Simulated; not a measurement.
## Gradients around a point defect in AlH3 with Ga replacing Al

Defect: Ga replacing Al, neutral cell, 32 atoms; a supercell of AlH3 (space group R-3c) built from a structure deposited in the COD, with the ions relaxed around the defect (PBE).

Space group R-3:H (No. 148); a = 8.8618, c = 11.7744 Å, γ = 120.00°.

```
site  Wyckoff  site symmetry       x       y       z
  Ga       3a            -3.  0.0000  0.0000  0.0000
 Al2       9e             -1  0.1667  0.8333  0.3333
 Al5       3b            -3.  0.0000  0.0000  0.5000
 Al6       9d             -1  0.8333  0.1667  0.1667
  H9      18f              1  0.9836  0.1506  0.5831
 H10      18f              1  0.4864  0.6531  0.5830
 H11      18f              1  0.9861  0.6510  0.5849
 H12      18f              1  0.8179  0.8193  0.2489
```

One atom of each set is listed; the run and its k-mesh use a cell of 32 atoms with edges of 6.45, 6.45, 6.45 Å.

All values are calculated (DFT, PBE, plane waves and PAW, scalar-relativistic, 420 eV cutoff, Γ-centred 3×3×3 k-points, Fermi–Dirac smearing 0.01 eV), not measured.

Conventions: |V_zz| ≥ |V_yy| ≥ |V_xx|, η = (V_xx − V_yy)/V_zz, C_Q = eQV_zz/h.

Moments used: Q(69Ga) = 171.0 mb; Q(2H) = 2.858 mb; Q(27Al) = 146.6 mb.

The last gradient column comes from a run on the pure host: its own cell of 8 atoms at the same lattice, PBE, 9×9×9 k-points, ions relaxed with PBE. Small differences can come from the two k-meshes.

Q: List the sites by distance from the defect with their parameters.

A: The run is not spin-polarised.

```csv
site,atoms alike,distance (Å),to the next image (Å),V_zz (10²¹ V/m²),η,C_Q (MHz),V_zz (η) in the pure host
Ga,1,0.00,6.45,-0.048,0.00,-0.199,Al 0.008 (0.00)
H10,6,1.73,4.87,1.14,0.19,0.079,1.25 (0.17)
H11,6,3.16,4.09,1.23,0.18,0.085,1.25 (0.17)
Al6,3,3.22,3.22,-0.17,0.08,-0.602,0.008 (0.00)
H12,6,3.34,3.94,1.23,0.17,0.085,1.25 (0.17)
H9,6,4.16,4.87,1.26,0.17,0.087,1.25 (0.17)
Al2,3,4.43,4.43,-0.046,0.34,-0.163,0.008 (0.00)
Al5,1,5.48,5.48,0.034,0.00,0.120,0.008 (0.00)
```

Against the pure host, among the host's own atoms, the gradient tensor moves most on Al6 at 3.22 Å, by 0.17 along its most changed direction (V_zz from 0.008 to -0.17); on Al5, the farthest listed (5.48 Å), it moves by 0.03.

Away from the defect V_zz changes steadily on H from 1.14 at 1.73 Å to 1.26 at 4.16 Å.

The impurity has 6 H at 1.73 Å.

The defect repeats with the cell of 32 atoms, so it feels its images. Al6, Al2 and Al5 lie about as near to a second image as to the first, so V_zz and η there (zeros too) aren't those beside a lone defect. The relaxation keeps the site symmetry -3 of the start, so the impurity can't leave its site; a start off the site could end lower.

The relaxation (3 steps) took 20 s of wall time (20 s of CPU time) and 0.52 GiB at its peak, on 1 thread of Arm Neoverse V2 (aarch64; 8 cores open to the job, memory cap 2.5 GiB, no GPU), a shared host with a load of 0.7 a core.
